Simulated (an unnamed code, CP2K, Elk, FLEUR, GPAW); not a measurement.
Fitting the PBEsol energy curve of Ir

The structure is cubic, space group Fm-3m (No. 225). Conventional cell: a = 3.831 Å, b = 3.831 Å, c = 3.831 Å, α = 90.00°, β = 90.00°, γ = 90.00°. Ir (site symmetry m-3m) has 12 Ir at 2.71 Å as nearest neighbours.

The cell was scaled at fixed shape and fractions and run with CP2K, POTENTIAL_UZH Ir GTH-PBE-q17; TZVP-MOLOPT-PBE-GTH basis; PBEsol, k mesh 12 × 12 × 12 on the cell of 1 atom, fermi-dirac occupations of 0.0259 eV, no spin polarisation, no spin-orbit coupling. The potentials were made for PBE. Energies are those that the program minimises, any entropy of the smearing included. For a metal such a mesh isn't converged to the digits shown.

| V (Å³/atom) | energy over the lowest row (meV/atom) |
| --- | --- |
| 13.2152 | 59.92 |
| 13.4963 | ? |
| 13.7775 | 4.02 |
| 14.0587 | 0.00 |
| 14.3399 | 9.55 |
| 14.6210 | 31.11 |
| 14.9022 | 63.30 |

Fit the third-order Birch-Murnaghan form, give V0, B0 and B′, and predict the energy left open.

With y = (V0/V)^(2/3), E = E0 + (9 V0 B0/16) [(y - 1)³ B′ + (y - 1)² (6 - 4y)]. Least squares through the rows shown give V0 = 13.9964 Å³/atom, E0 = -0.33 meV, B0 = 394.5 GPa (1 eV/Å³ = 160.218 GPa) and B′ = 5.03, with a largest miss of 0.01 meV. At V = 13.4963 the form with these constants gives 23.34 meV; the run gave 23.34 meV an atom. Other set-ups at this level, from all their volumes (Å³/atom, GPa): Elk, all-electron APW+lo, large basis: V0 14.037, B0 387.1; FLEUR, all-electron, FLAPW: V0 14.037, B0 387.5; GPAW, PAW data sets generated for this functional: V0 13.993, B0 387.2; the unnamed code, all-electron LAPW, scalar-relativistic: V0 14.032, B0 387.4. Measured modulus: 339 GPa (pmc:6586894, doi:10.1038/s41598-019-45401-x), so the fit lies +16.4 % from it. The runs are for a static lattice.

Wall time: PBEsol equation of state in the unnamed code, 72 s on one thread. Time covers all that its run computed. The hosts were shared, so the times are rough. The unnamed code was a development build.
